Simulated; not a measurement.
**Two states of CuF2**

```
Cu F
1.0
     4.57519    0.00000    0.00000
     0.00000    4.52535    0.00000
    -0.38438    0.00000    3.28689
Cu F
2 4
Direct
  0.00000 0.00000 0.00000
  0.50000 0.50000 0.50000
  0.30000 0.30000 0.04400
  0.20000 0.80000 0.45600
  0.70000 0.70000 0.95600
  0.80000 0.20000 0.54400
```

Method: r2SCAN; PAW, plane waves to 500 eV, 4×4×6 Γ-centred mesh, gaussian occupations (width 0.0108 eV), atoms fixed.

State A: Cu1 down, Cu2 up (collinear spin). State B: Cu1 up, Cu2 up (collinear spin).

Q: Which state is lower, and how do they differ?

A: State A is lower by 7.4 meV an atom at zero smearing.

```tsv
state	free energy (meV/atom)	largest moment in a small sphere (μB)	net moment (μB/cell)	gap on mesh (eV)	pressure (GPa)	largest force (eV/Å)
A	0.0	0.74	0.00	1.14	0.7	0.23
B	7.4	0.79	2.00	0.68	1.0	0.23
```

Origin: a database entry at a rescaled volume.

Of two timed runs behind this (inputs of 6 atoms), the shorter needed 1.7 min of wall time and the longer 3.3 min, on one thread (processor not recorded). The program was a development build.
